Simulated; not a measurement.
All numbers below come from DFT r2SCAN, scalar-relativistic, plane waves, PAW.

Structure of HfS3:

```xyz
8
Lattice="5.1425 0.0000 0.0034 0.0000 3.6087 0.0000 -1.2019 0.0000 9.1474" Properties=species:S:1:pos:R:3 pbc="T T T"
Hf    0.6836    2.7065    5.9540
Hf    3.2570    0.9022    3.1968
S     4.2948    2.7065    1.6423
S    -0.3542    0.9022    7.5085
S     0.6848    0.9022    4.1022
S     3.2558    2.7065    5.0486
S     1.7232    0.9022    7.5077
S     2.2174    2.7065    1.6431
```

Plane waves to 500 eV, a k mesh through Γ of 6×8×4 on the computed 8-atom cell and Gaussian smearing (0.02 eV); no spin polarisation.

Levels along Γ–Z–D–B–Γ–A–E–Z–C2–Y2–Γ, in eV from a zero inside the gap, sorted by energy at each point. Points in fractions of the primitive reciprocal vectors: Γ (0.000 0.000 0.000), Z (0.000 0.500 0.000), D (0.000 0.500 0.500), B (0.000 0.000 0.500), A (-0.500 0.000 0.500), E (-0.500 0.500 0.500), C2 (-0.500 0.500 0.000), Y2 (-0.500 0.000 0.000).
| point | k (1/Å, with 2π) | band 41 | band 42 | band 43 | band 44 | band 45 | band 46 | band 47 |
| --- | --- | --- | --- | --- | --- | --- | --- | --- |
| Γ | 0.000 | -1.12 | -1.00 | -0.90 | -0.74 | 0.81 | 1.45 | 3.35 |
| - | 0.124 | -1.23 | -1.15 | -1.05 | -0.78 | 1.02 | 1.63 | 3.34 |
| - | 0.249 | -1.42 | -1.38 | -1.15 | -0.99 | 1.50 | 2.00 | 3.38 |
| - | 0.373 | -1.72 | -1.42 | -1.37 | -1.27 | 2.07 | 2.40 | 3.49 |
| - | 0.497 | -2.04 | -1.90 | -1.42 | -1.38 | 2.60 | 2.80 | 3.61 |
| - | 0.622 | -2.35 | -2.33 | -1.46 | -1.45 | 3.01 | 3.11 | 3.58 |
| - | 0.746 | -2.61 | -2.53 | -1.51 | -1.49 | 3.21 | 3.27 | 3.63 |
| Z | 0.871 | -2.62 | -2.62 | -1.51 | -1.51 | 3.30 | 3.30 | 3.72 |
| - | 0.920 | -2.62 | -2.62 | -1.51 | -1.51 | 3.30 | 3.30 | 3.72 |
| - | 0.969 | -2.63 | -2.63 | -1.51 | -1.51 | 3.31 | 3.31 | 3.73 |
| - | 1.018 | -2.64 | -2.64 | -1.51 | -1.51 | 3.31 | 3.31 | 3.73 |
| - | 1.067 | -2.65 | -2.65 | -1.51 | -1.51 | 3.31 | 3.31 | 3.74 |
| - | 1.116 | -2.65 | -2.65 | -1.51 | -1.51 | 3.32 | 3.32 | 3.74 |
| - | 1.165 | -2.65 | -2.65 | -1.51 | -1.51 | 3.32 | 3.32 | 3.75 |
| D | 1.214 | -2.65 | -2.65 | -1.51 | -1.51 | 3.32 | 3.32 | 3.75 |
| - | 1.338 | -2.60 | -2.55 | -1.50 | -1.49 | 3.23 | 3.27 | 3.67 |
| - | 1.463 | -2.34 | -2.33 | -1.47 | -1.44 | 3.00 | 3.05 | 3.50 |
| - | 1.587 | -2.04 | -1.88 | -1.45 | -1.34 | 2.51 | 2.79 | 3.57 |
| - | 1.711 | -1.71 | -1.44 | -1.38 | -1.22 | 1.93 | 2.54 | 3.44 |
| - | 1.836 | -1.42 | -1.40 | -1.11 | -0.99 | 1.38 | 2.18 | 3.35 |
| - | 1.960 | -1.19 | -1.16 | -1.03 | -0.79 | 0.93 | 1.76 | 3.32 |
| B | 2.084 | -1.07 | -1.01 | -0.94 | -0.77 | 0.74 | 1.54 | 3.33 |
| - | 2.134 | -1.07 | -1.01 | -0.94 | -0.77 | 0.74 | 1.54 | 3.33 |
| - | 2.183 | -1.08 | -1.01 | -0.94 | -0.77 | 0.75 | 1.53 | 3.34 |
| - | 2.232 | -1.09 | -1.01 | -0.93 | -0.76 | 0.76 | 1.51 | 3.34 |
| - | 2.281 | -1.10 | -1.00 | -0.92 | -0.75 | 0.78 | 1.49 | 3.35 |
| - | 2.330 | -1.12 | -1.00 | -0.91 | -0.75 | 0.79 | 1.47 | 3.35 |
| - | 2.379 | -1.12 | -1.00 | -0.91 | -0.74 | 0.81 | 1.46 | 3.35 |
| Γ | 2.428 | -1.12 | -1.00 | -0.90 | -0.74 | 0.81 | 1.45 | 3.35 |
| - | 2.523 | -1.14 | -1.00 | -0.84 | -0.82 | 0.83 | 1.46 | 3.22 |
| - | 2.618 | -1.15 | -1.02 | -0.98 | -0.77 | 0.89 | 1.48 | 2.95 |
| - | 2.713 | -1.27 | -1.03 | -1.03 | -0.75 | 0.99 | 1.49 | 2.60 |
| - | 2.808 | -1.41 | -1.07 | -1.05 | -0.78 | 1.11 | 1.50 | 2.15 |
| - | 2.903 | -1.53 | -1.15 | -1.04 | -0.84 | 1.21 | 1.49 | 1.66 |
| - | 2.998 | -1.66 | -1.22 | -1.02 | -0.91 | 1.17 | 1.32 | 1.50 |
| A | 3.093 | -1.72 | -1.26 | -0.99 | -0.96 | 1.06 | 1.24 | 1.48 |
| - | 3.218 | -1.70 | -1.24 | -1.12 | -1.07 | 1.10 | 1.29 | 1.63 |
| - | 3.342 | -1.72 | -1.39 | -1.27 | -1.26 | 1.15 | 1.33 | 2.01 |
| - | 3.466 | -1.77 | -1.61 | -1.46 | -1.36 | 1.20 | 1.37 | 2.44 |
| - | 3.591 | -1.87 | -1.84 | -1.64 | -1.49 | 1.26 | 1.40 | 2.79 |
| - | 3.715 | -2.08 | -2.07 | -1.74 | -1.62 | 1.33 | 1.43 | 2.95 |
| - | 3.840 | -2.26 | -2.25 | -1.79 | -1.73 | 1.38 | 1.44 | 3.12 |
| E | 3.964 | -2.32 | -2.32 | -1.80 | -1.80 | 1.42 | 1.42 | 3.25 |
| - | 4.059 | -2.31 | -2.31 | -1.78 | -1.78 | 1.57 | 1.57 | 3.19 |
| - | 4.154 | -2.27 | -2.27 | -1.74 | -1.74 | 1.99 | 1.99 | 3.08 |
| - | 4.249 | -2.20 | -2.20 | -1.73 | -1.73 | 2.53 | 2.53 | 3.06 |
| - | 4.344 | -2.22 | -2.22 | -1.69 | -1.69 | 2.93 | 2.93 | 3.28 |
| - | 4.439 | -2.38 | -2.38 | -1.60 | -1.60 | 3.12 | 3.12 | 3.65 |
| - | 4.534 | -2.55 | -2.55 | -1.54 | -1.54 | 3.25 | 3.25 | 3.72 |
| Z | 4.629 | -2.62 | -2.62 | -1.51 | -1.51 | 3.30 | 3.30 | 3.72 |
| - | 4.717 | -2.54 | -2.54 | -1.53 | -1.53 | 3.23 | 3.23 | 3.72 |
| - | 4.805 | -2.37 | -2.37 | -1.59 | -1.59 | 3.04 | 3.04 | 3.68 |
| - | 4.893 | -2.21 | -2.21 | -1.64 | -1.64 | 2.82 | 2.82 | 3.32 |
| - | 4.981 | -2.17 | -2.17 | -1.66 | -1.66 | 2.48 | 2.48 | 2.98 |
| - | 5.069 | -2.23 | -2.23 | -1.66 | -1.66 | 1.97 | 1.97 | 2.96 |
| - | 5.157 | -2.33 | -2.33 | -1.69 | -1.69 | 1.56 | 1.56 | 3.09 |
| C2 | 5.245 | -2.38 | -2.38 | -1.71 | -1.71 | 1.41 | 1.41 | 3.18 |
| - | 5.370 | -2.33 | -2.31 | -1.73 | -1.67 | 1.38 | 1.43 | 3.10 |
| - | 5.494 | -2.17 | -2.15 | -1.73 | -1.60 | 1.33 | 1.42 | 3.06 |
| - | 5.618 | -1.97 | -1.94 | -1.67 | -1.50 | 1.26 | 1.40 | 2.87 |
| - | 5.743 | -1.85 | -1.72 | -1.46 | -1.33 | 1.20 | 1.36 | 2.40 |
| - | 5.867 | -1.66 | -1.46 | -1.22 | -1.11 | 1.14 | 1.32 | 1.94 |
| - | 5.992 | -1.41 | -1.12 | -1.02 | -0.98 | 1.09 | 1.28 | 1.59 |
| Y2 | 6.116 | -1.34 | -0.96 | -0.95 | -0.91 | 1.06 | 1.25 | 1.46 |
| - | 6.204 | -1.30 | -0.97 | -0.94 | -0.87 | 1.17 | 1.32 | 1.47 |
| - | 6.292 | -1.23 | -1.00 | -0.92 | -0.81 | 1.22 | 1.47 | 1.63 |
| - | 6.380 | -1.18 | -1.01 | -0.93 | -0.76 | 1.13 | 1.47 | 2.12 |
| - | 6.468 | -1.14 | -1.01 | -0.94 | -0.74 | 1.01 | 1.47 | 2.59 |
| - | 6.556 | -1.12 | -1.00 | -0.91 | -0.77 | 0.90 | 1.47 | 2.95 |
| - | 6.644 | -1.15 | -1.00 | -0.84 | -0.80 | 0.83 | 1.46 | 3.22 |
| Γ | 6.732 | -1.12 | -1.00 | -0.90 | -0.74 | 0.81 | 1.45 | 3.35 |

Spin-orbit coupling is left out, which matters for the bands of heavy elements. The cell holds layers, and where no dispersion correction was added their binding is poorly described.

A run of the r2SCAN single point behind this (8 atoms in its input) took 2.8 min of wall time on 2 threads of Arm Neoverse V2, with a peak memory of 1.8 GiB. The command was `dft run input.yaml --threads 2 --pin off --max-ram 5120MiB --backend cpu --events-out ev --progress --plain --runs-dir out`. The host was shared with other jobs. The program was a development build.
